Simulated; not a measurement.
## BaTiO3 — ¹³⁷Ba nuclear quadrupole resonance

Cell: a COD entry, ions relaxed with PBE at fixed cell.

```cif
data_structure
_symmetry_space_group_name_H-M 'P 1'
_symmetry_Int_Tables_number 1
_cell_length_a 4.0041
_cell_length_b 4.0041
_cell_length_c 4.0041
_cell_angle_alpha 89.852
_cell_angle_beta 89.852
_cell_angle_gamma 89.852
_cell_volume 64.20
loop_
_atom_site_label
_atom_site_type_symbol
_atom_site_fract_x
_atom_site_fract_y
_atom_site_fract_z
_atom_site_occupancy
Ba1 Ba 0.99805 0.99805 0.99805 1
Ti2 Ti 0.48636 0.48636 0.48636 1
O3 O 0.51010 0.51010 0.01669 1
O4 O 0.01669 0.51010 0.51010 1
O5 O 0.51010 0.01669 0.51010 1
```

Atom numbers follow the list; atoms alike are taken as one site, whose name carries the number of the first.

Level of theory: DFT, PBE, plane waves and PAW, scalar-relativistic, 420 eV cutoff, Γ-centred 8×8×8 k-points, Fermi–Dirac smearing 0.02 eV.

¹³⁷Ba: I = 3/2, Q = 236.0 mb (year-2017 value). Static lattice, zero field.

Q: Predict the zero-field ¹³⁷Ba lines of each site.

A: For I = 3/2 there is one line, ν = (|C_Q|/2)(1 + η²/3)^½.

```
site  atoms  V_zz (10²¹ V/m²)  C_Q (MHz)     η  line frequencies (MHz)
  Ba      1              0.31       1.76  0.00                   0.880
```

Q: And for Ba-135 (I = 3/2, Q = 153.0 mb) on Ba?

A: C_Q scales with Q to 1.14 MHz, with lines at 0.570 MHz.

An axis of threefold or higher order runs through Ba, so V_zz lies along it and η is zero.

At this cell the principal stresses reach 5 GPa in size with PBE, which can matter for small gradients. Without spin–orbit coupling (the program notes it for Ba) the gradients can shift by some per cent, and by up to a factor of two, as the program warns.

Run time: the run behind this (5 atoms in its input) took 48 s of wall time on one thread of Intel Xeon Platinum 8488C (Sapphire Rapids), with a peak memory of 0.54 GiB. Command: `dft run input.yaml --threads 1 --pin off --max-ram 3072MiB --backend cpu --events-out ev --progress --plain --runs-dir out`. The host was shared, and the program was a development build.
